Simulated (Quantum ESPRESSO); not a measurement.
Runs of Quantum ESPRESSO 7.5 on CuF2. It takes space group P2_1/c (No. 14, monoclinic). The conventional cell has a = 3.309 Å, b = 4.569 Å, c = 5.362 Å, α = 90.00°, β = 121.11°, γ = 90.00°. Cu (site symmetry -1) has 4 F at 1.92 to 1.94 Å as nearest neighbours. Around F (site symmetry 1) lie 2 Cu at 1.92 to 1.94 Å. 

```tsv
U	gap on the mesh (eV)	pressure (GPa)	moment (μB)	largest force (eV/Å)
Cu d U = 2 eV	0.99	-7.3	0.00	0.20
Cu d U = 5 eV	2.40	-6.4	0.00	0.09
Cu d U = 1 eV	(c)	(b)	0.00	0.23
Cu d U = 4 eV	(a)	-6.9	0.00	0.13
Cu d U = 8 eV	(d)	-4.6	0.00	0.08
```

Alike in all rows: task single point; level LDA+U; potentials or basis GBRV 1.5 LDA; spin collinear, antiferromagnetic start; cell as given; k mesh 5 × 3 × 3; cutoff (eV) 762; smearing gaussian 0.05 eV; the mesh is coarse, so values aren't converged.

Task: Fill in the values left out.

Result: (a) 1.94; (b) -7.6; (c) 0.53; (d) 3.79.

Caveats: all runs use coarse meshes; an odd mesh through Γ misses points on the zone boundary, where band edges often lie.

Run times: 5 timed runs behind this (LDA+U single point; inputs of 6 atoms) needed 90 s to 1.9 min of wall time each (median 91 s), on 2 MPI ranks of Arm Neoverse V1. The hosts were shared with other jobs.
